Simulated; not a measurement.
## Molecular dynamics of TlInTe2

The computed numbers are results of PBE, scalar-relativistic (no spin polarisation) in a plane-wave PAW code at 420 eV, 3×3×3 k-mesh, Gaussian smearing of 0.05 eV. The datasets are the program's generated set soft_2.

The chain of runs began from a cell as deposited in COD, expanded in volume.

A 1×1×1 supercell of the relaxed crystal (8 atoms) starts from its ideal positions with Maxwell–Boltzmann velocities for 600 K; NVT with a Langevin thermostat, time step 1.5 fs.

```xyz
8
Lattice="-4.357 4.357 3.658 4.357 -4.357 3.658 4.357 4.357 -3.658" Properties=species:S:1:pos:R:3 pbc="T T T"
Tl    4.357    4.357   -1.829
Tl    4.357    4.357    1.829
In    0.000    4.357    1.829
In    4.357    0.000    1.829
Te    1.555    5.912    0.000
Te    2.802    1.555    0.000
Te    2.802   -1.555    3.658
Te    1.555    2.802    3.658
```

Question: How do temperature, potential energy and pressure develop over the first steps?

Answer: Kinetic energy flows into the lattice: the temperature goes from 525 K to a minimum of 163 K at 34.5 fs and stands at 237 K after 60 fs, with the potential energy 19 meV/atom over the start. Starting from the bottom of their wells, the modes swing together and trade kinetic for potential energy, and the thermostat adds or takes energy besides: kinetic plus potential energy has changed by -19 meV/atom at the last step. On so few atoms its random kicks make the temperature jump from step to step. The run is far too short for thermal averages. The temperature counts 3N degrees of freedom, and the pressure holds the kinetic part.

```
t (fs)  T (K)  E_pot − E_pot(0) (meV/atom)  P (GPa)  rms shift (Å)
   0.0    525                          0.0     0.19          0.000
   6.0    420                          0.5     0.06          0.017
  12.0    512                          1.9     0.04          0.034
  18.0    429                          3.9    -0.03          0.051
  24.0    291                          6.4    -0.11          0.066
  30.0    241                          9.2    -0.13          0.078
  36.0    175                         12.0    -0.15          0.088
  42.0    181                         14.2    -0.19          0.096
  48.0    232                         15.8    -0.22          0.103
  54.0    264                         17.6    -0.26          0.109
  60.0    237                         18.6    -0.35          0.114
```

Question: At t = 60.0 fs the atoms stand as follows. Give the forces (eV/Å).
```xyz
8
Lattice="-4.357 4.357 3.658 4.357 -4.357 3.658 4.357 4.357 -3.658" Properties=species:S:1:pos:R:3 pbc="T T T"
Tl    4.330    4.304   -1.814
Tl    4.335    4.465    1.816
In    0.035    4.396    1.920
In    4.504    0.070    1.817
Te    1.610    5.910    0.061
Te    2.706    1.582   -0.033
Te    2.838   -1.557    3.552
Te    1.550    2.693    3.752
```

Answer: 
```tsv
atom	Fx	Fy	Fz
Tl1	0.04	-0.01	-0.03
Tl2	0.01	-0.10	0.06
In3	-0.18	-0.36	-0.30
In4	-0.56	0.02	0.05
Te5	-0.01	0.11	0.05
Te6	0.46	-0.25	0.24
Te7	0.22	0.31	0.30
Te8	0.01	0.28	-0.36
```

 Scalar-relativistic only: spin–orbit splittings of the heavy atoms' levels are missing.

Run time: the run behind this (8 atoms in its input) took 3.7 min on 8 threads (processor not recorded). Command: `dft run input.yaml --threads 8 --pin off --max-ram 12288MiB --backend cpu --events-out ev --progress --plain --runs-dir out`. The program was a development build.
